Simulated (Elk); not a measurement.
**TePb: equation of state with PBE**

The system is TePb.

```
CELL_PARAMETERS angstrom
4.00229 0.00000 0.00000
0.00000 4.00229 0.00000
0.00000 0.00000 4.00229
ATOMIC_POSITIONS crystal
Pb 0.00000 0.00000 0.00000
Te 0.50000 0.50000 0.50000
```

Measurements of this composition are mostly on another form, of space group No. 225.

```
Program             : Elk 11.2.3 (patched build)
Task                : equation of state
Functional          : PBE
Potentials or basis : APW+lo converged
rgkmax              : 10
k mesh              : 7 × 7 × 7
Occupations         : fermi-dirac, width 0.05 eV
Spin                : no spin polarisation
Muffin-tin radii    : Te 2.6, Pb 2.8 bohr
gmaxvr              : 20
lmaxapw             : 10
lmaxo               : 8
nrmtscf             : 1.5
nxlo                : 2
lorbcnd             : yes
nempty              : 8
epspot              : 1e-06
epsengy             : 1e-05
maxscl              : 120
tforce              : yes
```

```
Equilibrium volume                      : 32.08 Å³/atom
Bulk modulus                            : 40 GPa
Pressure derivative of the bulk modulus : 3.6 (rough: it moves with the points fitted)
```

Energy against volume, from the lowest point:
```
volume (Å³/atom)  energy (meV/atom)
          30.132              16.27
          30.773               6.97
          31.414               1.68
          32.055               0.00
          32.696               1.30
          33.337               5.78
          33.978              12.93
```

All runs of the series together: 100 s on 2 threads of AMD EPYC 9R45 96-Core Processor (Zen 5) (shared host).

The run has no spin-orbit coupling, so splittings on Pb, Te are missing.
